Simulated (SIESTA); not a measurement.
The system is BiO.

```
CELL_PARAMETERS angstrom
1.99990 1.15464 3.12233
-1.99990 1.15464 3.12233
0.00000 -2.30928 3.12233
ATOMIC_POSITIONS crystal
Bi 0.00727 0.00727 0.00727
O 0.26773 0.26773 0.26773
```

The cell comes from a database or a generator and needn't be the stable form of this composition.

Base run:

```yaml
Program: SIESTA 5.4.2
Functional: PBEsol
Potentials_or_basis: PseudoDojo 0.4 standard (PBEsol files)
Basis: DZP (energy shift 0.003 Ry; two zetas on semicore shells)
Grid_cutoff: 800 Ry
Energy_shift: 0.003 Ry
k_mesh: 8 × 8 × 8
Occupations: fermi-dirac, width 0.05 eV
Spin: no spin polarisation
```

Its results: band gap on the k mesh none (metal or under the smearing width); pressure -0.6 GPa; largest force 0.046 eV/Å.

Question: The run is repeated on the same cell with these changes: functional from PBEsol to LDA; potentials or basis from PseudoDojo 0.4 standard (PBEsol files) to PseudoDojo 0.4 standard (LDA files). What comes out?

Answer: Band gap on the k mesh none (metal or under the smearing width); pressure -2.8 GPa; largest force 0.056 eV/Å.

Caveats: spin-orbit coupling is left out, which moves the levels of the heavy elements; the basis of atomic orbitals isn't converged, which shifts pressures, moduli and gaps; an odd number of electrons without spin polarisation forces a metal; a magnetic or distorted state may lie lower.

Not every run made on this cell is shown here.

Wall times with 2 atoms in the input: PBEsol band structure, 33 s on one thread of Intel Xeon Platinum 8488C (Sapphire Rapids); LDA band structure, 36 s on one thread of Arm Neoverse V1. Launch command: `siesta < BiO.fdf > BiO.out 2>&1`. Each time covers all that its run computed. The hosts were shared, so the times are rough.
